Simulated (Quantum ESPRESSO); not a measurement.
# SnS2 (Berndtite-2T): equation of state with PBEsol

SnS2 (Berndtite-2T):

```
Sn S
1.0
     3.63900    0.00000    0.00000
    -1.81950    3.15147    0.00000
     0.00000    0.00000    5.86800
Sn S
1 2
Cartesian
  0.0000 0.0000 0.0000
  1.8195 1.0505 4.4010
  0.0000 2.1010 1.4670
```

```json
{
 "Program": "Quantum ESPRESSO 7.5",
 "Task": "equation of state",
 "Functional": "PBEsol",
 "Potentials or basis": "PseudoDojo 0.4.1 SR PBEsol standard",
 "Cutoff": "980 eV",
 "Density cutoff": "3918 eV",
 "k mesh": "8 × 8 × 5",
 "Occupations": "fermi-dirac, width 0.05 eV",
 "Spin": "no spin polarisation"
}
```

- Equilibrium volume: 22.83 Å³/atom
- Bulk modulus at fixed shape and positions: 80 GPa
- Pressure derivative of the bulk modulus: 4.7

Energy against volume, from the lowest point:
```tsv
volume (Å³/atom)	energy (meV/atom)
21.086	38.58
21.535	20.41
21.983	8.34
22.432	1.73
22.880	0.00
23.329	2.62
23.778	9.13
```

All runs of the series together: 7 min on 1 thread of Arm Neoverse V1, with other jobs on the host.

Caveat: the cell was scaled at fixed shape and fractional positions, which overstates the stiffness of a crystal with free parameters, most of all of layers and chains; this functional lacks dispersion, which binds the layers, so the pressure and a relaxed spacing across them are unreliable.
